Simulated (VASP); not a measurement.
Runs of VASP 6.6.1 on MoSe2. The cell holds a slab with vacuum, 3 atoms: a = 3.283 Å, b = 3.283 Å, c = 21.225 Å, α = 90.00°, β = 90.00°, γ = 120.00°. 

| task | level | potentials or basis | spin | cell | cutoff (eV) | dipole correction | gap on the mesh (eV) | largest force (eV/Å) |
| --- | --- | --- | --- | --- | --- | --- | --- | --- |
| band structure | PBE+D3(BJ) | VASP PAW PBE potentials, release 64 (Se, Mo_sv) | off | P-6m2, 66.05 Å³/atom | 520 | yes | 1.55 | - |
| band structure | LDA | VASP PAW LDA potentials, release 64 (Se, Mo_sv) | off | P-6m2, 66.05 Å³/atom | 520 | yes | (a) | 0.51 |
| band structure | PBE+D3(BJ) | VASP PAW PBE potentials, release 64 (Se, Mo_sv) | SOC, no magnetisation | P-6m2, 66.05 Å³/atom | 520 | yes | - | 0.01 |
| relaxation of cell and atoms | PBE+D3(BJ) | VASP PAW PBE potentials, release 64 (Se, Mo_sv) | off | relaxed | 600 | - | 1.55 | - |

Alike in all rows: k mesh 12 × 12 × 1; smearing gaussian 0.03 eV.

**Question.** Fill in the values left out.

**Answer.** (a) 1.56.

Caveats: the cell's inner coordinates are idealised or old, which leaves forces on the atoms (some runs).

A k mesh can miss the band edges, and rows without SOC leave out spin-orbit coupling on Mo, Se.

Wall time of the runs with 3 atoms in the input: LDA band structure, 2.9 min; PBE+D3(BJ) band structure, 3.1 min; PBE+D3(BJ) cell relaxation, 6.9 min; PBE+D3(BJ) band structure with spin-orbit coupling, 25 min. They ran on one MPI rank of Intel Xeon Platinum 8259CL (Skylake/Cascade Lake). The times give a sense of scale, and aren't a controlled comparison. The hosts were shared with other jobs.
